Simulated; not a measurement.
## Several inputs for Ba3V2O8

Cell: a Materials Project structure (computed, not necessarily an observed phase), taken as it stands.

Space group R-3m:H (No. 166); a = 5.8121, c = 21.4869 Å, γ = 120.00°.

| site | Wyckoff | site symmetry | x | y | z |
| --- | --- | --- | --- | --- | --- |
| Ba1 | 6c | 3m | 0.0000 | 0.0000 | 0.2051 |
| Ba3 | 3a | -3m | 0.0000 | 0.0000 | 0.0000 |
| V | 6c | 3m | 0.0000 | 0.0000 | 0.5926 |
| O6 | 6c | 3m | 0.0000 | 0.0000 | 0.6720 |
| O8 | 18h | .m | 0.6774 | 0.8387 | 0.5655 |

One atom of each set is listed; the run and its k-mesh use a cell of 13 atoms with edges of 7.91, 7.91, 7.91 Å.

Reference run. All values are calculated (DFT, PBE, plane waves and PAW, scalar-relativistic, 420 eV cutoff, Γ-centred 4×4×4 k-points, Fermi–Dirac smearing 0.02 eV), not measured.

It gives V_zz (10²¹ V/m²) Ba3 -19.08 (η 0.00), O8 -1.78 (η 0.14), V -0.85 (η 0.00), among others. Each of these runs changes the input as listed (caps on SCF iterations aside):

A. kpoints.mp_grid.grid: [4, 4, 4] → [1, 1, 1]; crystal.symmetry: not typed → {detect: false}
B. scf.mixing.algorithm: not typed → anderson; scf.mixing.beta: not typed → 0.05

Question: Which of these changes matter for the gradients?

Answer: 

```csv
run,Ba3 V_zz (η),O8 V_zz (η),V V_zz (η),"largest change of a gradient tensor, all atoms",note
A,-23.6 (0.00),3.14 (0.65),-0.14 (0.00),12.90,converged; mesh coarser than the reference's; on O8 the largest value lies along another axis
B,-19.08 (0.00),-1.78 (0.14),-0.85 (0.00),0.00,converged
```

Run A moves them most, on Ba1 (V_zz from -9.24 to 3.66); against its own size the tensor moves most on O8 among sites above 0.3 (by 3.36, V_zz from -1.78 to 3.14).

In run A the shift comes from kpoints.mp_grid.grid: the other keys steer the path to self-consistency or leave the density as it is.

On the reference run: Without spin–orbit coupling (the program notes it for Ba) the gradients can shift by some per cent, and by up to a factor of two, as the program warns.

Cost: 3 timed runs behind this (inputs of 13 atoms) took 7.5 to 23 s of wall time each, on one thread of Arm Neoverse V1. Launch command: `dft run input.yaml --threads 1 --pin off --max-ram 2560MiB --backend cpu --events-out ev --progress --plain --runs-dir out`. The hosts were shared with other jobs. The program was a development build.
